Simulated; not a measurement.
Crystal: TiS2.

```
Ti S
1.0
     3.41200    0.00000    0.00000
    -1.70600    2.95488    0.00000
     0.00000    0.00000    5.69500
Ti S
1 2
Direct
  0.00000 0.00000 0.00000
  0.66667 0.33333 0.75000
  0.33333 0.66667 0.25000
```

Base run:

```yaml
Program: an electronic-structure code
Functional: PBEsol
Potentials_or_basis: all-electron LAPW, scalar-relativistic
Cutoff: 230 eV (chosen from the basis error)
Basis_error_allowed: 0.002 eV/atom
k_mesh: 9 × 9 × 5
Occupations: fermi-dirac, width 0.05 eV
Spin: no spin polarisation
Hubbard_terms: Ti d U = 8 eV
```

Its results: band gap on the k mesh 1.68 eV, indirect (least direct gap 1.94 eV); pressure 6.0 GPa; largest force 0.147 eV/Å.

The run is repeated on the same cell with these changes: hubbard terms from Ti d U = 8 eV to none. What comes out?

Band gap on the k mesh none (metal or under the smearing width); pressure -3.6 GPa; largest force 0.273 eV/Å.

The U term pushes filled and empty states of the shell apart.

Caveats: the density of states is complete only up to the lowest level of the last band computed; U is the effective U less J, on atomic orbitals that reach past the spheres (some runs); an odd mesh through Γ misses points on the zone boundary, where band edges often lie (some runs).

Time and hardware: of two timed runs behind this (inputs of 3 atoms), the shorter took 8.3 s of wall time and the longer 12 s, on 2 threads of Arm Neoverse V1. Launch command: `dft run input.yaml --threads 2 --pin off --max-ram 8192MiB --backend cpu --events-out ev --progress --plain --runs-dir out`. The hosts were shared, and the program was a development build.
